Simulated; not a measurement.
A plane-wave DFT run (scalar-relativistic PAW potentials unless the input names others): input and command.

```yaml
crystal:
  lattice:
    - [2.8435619888, 0.0, 0.0]
    - [0.0, 2.8435619888, 0.0]
    - [0.0, 0.0, 3.857234247]
  atoms:
    - { symbol: Nb, position: [0.5, 0.5, 0.5] }
    - { symbol: Ir, position: [0.0, 0.0, 0.0] }
basis:
  ecutwfc: 420
kpoints:
  mp_grid: { grid: [14, 14, 12] }
hamiltonian:
  xc: pbe
  dispersion: d3bj
scf:
  occupations: { method: gaussian, width: 0.1 }
  max_iter: 50
output:
  forces: true
  eigenvalues: true
  stress: true
total_charge: 4
```

```bash
dft run input.yaml --threads 1 --pin off --max-ram 2560MiB --backend cpu --events-out ev --progress --plain --runs-dir out
```

Abridged log:
```
Basis set: ecut = 420 eV, 617 PW (Γ), exchange–correlation on 40×40×54 points (8 copies of the dense FFT grid, shifted against one another)
Bands: 17, of which v1, the nominal top of the filled ones, is band 13 counted from 1 (12 counted from 0)
Symmetry: 16 space group operations
k-points: 252 of 2352
SCF iter   1: F=—  HF=-16600.577554 eV  |F-HF|=—  |Δ(HF+E_count)|=         —  Δρ=5.21e-1  dr2=1.16e2  ethr=1.77e-3  ⟨swp⟩=5.4  Hψ=19895  notcnv=0
SCF iter   2: F=—  HF=-16575.315651 eV  |F-HF|=—  |Δ(HF+E_count)|=    2.53e1  Δρ=1.20e-1  dr2=5.41e0  ethr=1.77e-3  ⟨swp⟩=3.9  Hψ=13325  notcnv=0  defer=2
SCF iter   3: F=—  HF=-16574.600363 eV  |F-HF|=—  |Δ(HF+E_count)|=   7.15e-1  Δρ=2.99e-2  dr2=1.92e-1  ethr=1.77e-3  ⟨swp⟩=3.1  Hψ=10807  notcnv=0  defer=25
SCF iter   4: F=—  HF=-16574.785453 eV  |F-HF|=—  |Δ(HF+E_count)|=   1.85e-1  Δρ=8.98e-3  dr2=1.27e-2  ethr=7.40e-4  ⟨swp⟩=2.2  Hψ=9045  notcnv=0  defer=25
SCF iter   5: F=—  HF=-16574.821513 eV  |F-HF|=—  |Δ(HF+E_count)|=   3.61e-2  Δρ=2.61e-3  dr2=3.87e-3  ethr=4.89e-5  ⟨swp⟩=2.0  Hψ=7413  notcnv=0  defer=25
SCF iter   6: F=—  HF=-16574.821358 eV  |F-HF|=—  |Δ(HF+E_count)|=   1.55e-4  Δρ=7.12e-4  dr2=3.51e-4  ethr=1.49e-5  ⟨swp⟩=1.2  Hψ=4326  notcnv=0  defer=25
SCF iter   7: F=—  HF=-16574.821316 eV  |F-HF|=—  |Δ(HF+E_count)|=   4.18e-5  Δρ=9.77e-5  dr2=6.21e-6  ethr=1.35e-6  ⟨swp⟩=2.0  Hψ=4847  notcnv=0  defer=25
SCF iter   8: F=—  HF=-16574.821290 eV  |F-HF|=—  |Δ(HF+E_count)|=   2.60e-5  Δρ=4.76e-5  dr2=1.36e-6  ethr=2.39e-8  ⟨swp⟩=1.2  Hψ=4373  notcnv=0  defer=25
SCF iter   9: F=-16574.821290 eV  HF=-16574.821290 eV  |F-HF|=6.56e-8  |Δ(HF+E_count)|=   1.68e-7  Δρ=9.94e-6  dr2=7.20e-8  ethr=3.85e-10  ⟨swp⟩=3.9  Hψ=16511  notcnv=0
SCF 1 converged in 9 iterations: F = -16574.821290 eV  dr2 = 7.20e-8
SCF converged after 9 iterations
Free energy (F): -16574.821290 eV
Harris-Foulkes:  -16574.821290 eV  (|F-HF|=6.56e-8)
Internal energy: -16574.811208 eV  (E = F + TS)
E sigma→0 (E₀):  -16574.816249 eV
Entropy (-TS):   -0.010082 eV (-5.041 meV/atom)
Fermi energy:    20.333984 eV
  E_disp       = -1.508403  (pairwise vdW)
--- Forces (eV/Å), atoms counted from 1 ---
  atom   1  Nb     0.00000000     0.00000000     0.00000000
  atom   2  Ir     0.00000000     0.00000000     0.00000000
--- Stress (GPa, compression-positive) ---
      104.196189       0.000000       0.000000
        0.000000     104.196189       0.000000
        0.000000       0.000000      85.094991
  P = ⅓ Tr σ = 97.8291 GPa (978.291 kbar)
```

Question: What should be changed?

Answer: The fault is a net charge on a solid that should be neutral, 4 electrons a cell too few, offset by a uniform background, so that energy and pressure hang on that convention (total_charge: not typed → 4, the first being the value of the sound run). Setting it back cures it. The run converged all the same, with a total energy on another zero, pressure 97.83 GPa (with the neutralising background of the charged cell), largest force 0.000 eV/Å, no gap on the mesh, so convergence alone doesn't show that an input is right. A reference run on usual settings, whose relaxation ended at this geometry, converged, and the end of its own relaxation has pressure 0.01 GPa, largest force 0.000 eV/Å, no gap on the mesh.

Time: 9.4 s on 1 thread of Arm Neoverse V1, with other jobs on the host, peak memory 0.39 GiB.